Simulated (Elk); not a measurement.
Pb: the change of largest V_zz with volume scale

All results are calculated (Elk 11.2.3 patched). All-electron APW+lo DFT of a crystal at fixed atoms, scaled to volume_scale times the given cell; pressure positive in compression, energy less spherical unpolarised free atoms, largest_vzz the field gradient of largest size among the nuclei.

The cell before it is scaled or strained (space group P6_3/mmc, No. 194):
```
Pb
1.0
      3.4800     0.0000     0.0000
     -1.7400     3.0138     0.0000
      0.0000     0.0000     5.5900
Pb
2
Direct
  0.33333 0.66667 0.25000
  0.66667 0.33333 0.75000
```

Settings of every row: method all-electron APW+lo; functional PBE; relativity scalar; k mesh 10x10x5; filling fermi-dirac; smearing width 0.0544 eV; radius times cutoff 8; density cutoff 16 1/bohr; wave l max 10; potential l max 7; inner l max 3; radial mesh scale 2; empty states per atom 8; radial step 4; loop limit 120; point nuclei yes; added local orbitals none.

Atom:
```csv
element,start moment (sign of the seed field),sphere radius (Å)
Pb,0,1.4817
Pb,0,1.4817
```

Limits: field gradient without spin-orbit coupling on heavy atoms; no gap: field gradients move with the k mesh; no spin-orbit coupling on heavy atoms.

```csv
row,volume scale,V (Å³/atom),largest V_zz (1e21 V/m^2)
1,0.94,27.555,-4.271
2,0.95,27.848,-4.55
3,0.96,28.141,-4.802
4,0.98,28.728,-5.205
5,0.99,29.021,-5.354
6,1.01,29.607,-5.559
7,1.02,29.9,?
8,1.04,30.487,-5.652
9,1.05,30.78,-5.632
10,1.06,31.073,-5.614
```

Question: what largest V_zz should row 7 give?

Worked fit of largest V_zz. Take t = volume scale − 1. The shown rows have t = -0.06, -0.05, -0.04, -0.02, -0.01, 0.01, 0.04, 0.05, 0.06. Least squares give largest V_zz = −5.4711 − 10.929 × t + 148.88 × t² 1e21 V/m^2; a straight line predicts inner rows, each left out in turn, worse (root mean square 0.2 against 0.014 1e21 V/m^2). The rows lie off it by 0.008, 0.002, -0.006, -0.012, -0.007, 0.007, 0.018, 0.013, -0.023 (root mean square 0.012 1e21 V/m^2). The withheld row has t = 0.02, so the fit gives −5.4711 − 10.929 × (0.02) + 148.88 × (0.02)² = -5.630 1e21 V/m^2.

The calculation gave -5.615 1e21 V/m^2. The fit lies 0.015 1e21 V/m^2 (1.1 % of the column's range) below it; its largest miss of a shown row is 0.023 1e21 V/m^2.

Run times: 10 timed runs behind this (inputs of 2 atoms) took 22 to 45 s of wall time each (median 44 s), on one thread of Arm Neoverse N1 (where recorded). Launch command of the longest: `OMP_NUM_THREADS=1 elk`. Some hosts were shared with other jobs, which can slow a run.
